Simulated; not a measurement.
**Br: the effect of functional**

Crystal: Br.

```
Br
1.0
     3.42921   -2.36810    0.00000
     3.42921    2.36810    0.00000
     0.00000    0.00000    8.87298
Br
4
Cartesian
  3.4292 0.6389 3.4613
  3.4292 1.7292 7.8978
  3.4292 -0.6389 5.4116
  3.4292 -1.7292 0.9751
```

The cell isn't the ideal one: volume scaled by 1.06.

Alike in all runs:

```yaml
Program: an electronic-structure code
Task: single point
Potentials_or_basis: all-electron LAPW, scalar-relativistic
Basis_error_allowed: 0.002 eV/atom
k_mesh: 7 × 7 × 3
Occupations: fermi-dirac, width 0.05 eV
Spin: no spin polarisation
```

**Question.** One run gave: gap on the mesh 1.67 eV; pressure -1.3 GPa; largest force 0.14 eV/Å. Which functional did it use?
A. LDA
B. r2SCAN
C. PBEsol

**Answer.** C.

```csv
functional,cutoff,gap on the mesh (eV),pressure (GPa),largest force (eV/Å)
LDA,302 eV (chosen from the basis error),1.59,-2.5,0.14
PBEsol,302 eV (chosen from the basis error),1.67,-1.3,0.14
r2SCAN,301 eV (chosen from the basis error),2.04,-0.8,0.07
```

Caveats: an odd mesh through Γ misses points on the zone boundary, where band edges often lie.

Wall-clock times with 4 atoms in the input: LDA single point, 31 s; PBEsol single point, 32 s; r2SCAN single point, 36 s. They ran on 2 threads of Arm Neoverse V2. This isn't a like-for-like benchmark. The hosts were shared, and the program was a development build.
